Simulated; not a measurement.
# Ru on a mismatched substrate

Level of theory: DFT PBE, scalar-relativistic, plane waves, PAW. Run with 420 eV cutoff, 24×24×12 k-mesh, Gaussian smearing of 0.10 eV, no spin polarisation.

Reference structure (relaxed):

```yaml
crystal:
  lattice:
    - [2.72000, 0.00000, 0.00000]
    - [-1.36000, 2.35559, 0.00000]
    - [0.00000, 0.00000, 4.29677]
  atoms:
    - { symbol: Ru, position: [0.33333, 0.66667, 0.25000] }
    - { symbol: Ru, position: [0.66667, 0.33333, 0.75000] }
```

The a-b plane is strained alike in both directions, as on a substrate, while c and the atoms relax within the symmetry that the strain leaves. Stress is positive in compression; energies are free energies at the smearing used, per atom. In a metal the modulus and the response of c depend on the k mesh and the smearing, and in simple metals such as Al they can be off by tens of per cent.

```csv
strain (%),c (Å),σ in plane (GPa),ΔE (meV/atom)
-3.0,4.3664,23.78,58.49
-2.0,4.3414,15.12,25.62
-1.0,4.3169,7.38,6.57
+0.0,4.2968,0.30,0.00
+1.0,4.2696,-5.70,4.61
+2.0,4.2465,-11.14,19.26
+3.0,4.2238,-15.94,42.87
```

Q: Get the biaxial modulus twice, from the stresses and from the energies of the innermost pair.

A: From stress: M = −Δσ/Δε = (7.38 − (-5.70)) / 0.020 = 654 GPa. Two in-plane directions each store σε/2, so the energy density is Mε²: M = (mean ΔE)/(V ε²) = 5.59 meV / (13.765 Å³ × 0.010²) × 0.16022 GPa Å³/meV = 650 GPa. The two agree.

Q: How well does Mε², with M from the stresses, predict the outermost points?

A: 50.6 meV predicted against 58.5 computed at -3.0 %; 50.6 meV predicted against 42.9 computed at +3.0 %. Compression costs more than stretching, the usual sign of bonds that stiffen as they shorten.

Q: How does c respond, and up to what thickness can a film with 1 % or 2 % misfit stay coherent on a thick substrate?

A: c answers with ε_c = −0.55 ε. In an isotropic solid that ratio is 2ν/(1 − ν), so ν = r/(2 + r) = 0.22. A film of thickness h stores Mε²h per area, 65.4 mJ/m² per nm at 1 %. The Matthews–Blakeslee balance for pure edge misfit dislocations, h = b/(8πf(1 + ν)) × (ln(h/b) + 1), with b taken as the in-plane vector a = 2.72 Å, solved by iteration, gives 3.0 nm at f = 1 % and 1.0 nm at 2 %. This is an isotropic estimate in which the moduli cancel; the real Burgers vector, glide system, anisotropy and slow kinetics can shift it by a factor of a few, mostly upward.

Wall-clock times with 2 atoms in the input, where recorded: PBE single point, 8 s; PBE cell relaxation (6 runs), 39 to 44 s each. They ran on one thread of Arm Neoverse V2. Launch command: `dft run input.yaml --threads 1 --pin off --max-ram 2560MiB --backend cpu --events-out ev --progress --plain --runs-dir out`. This isn't a like-for-like benchmark. The hosts were shared with other jobs. The program was a development build.
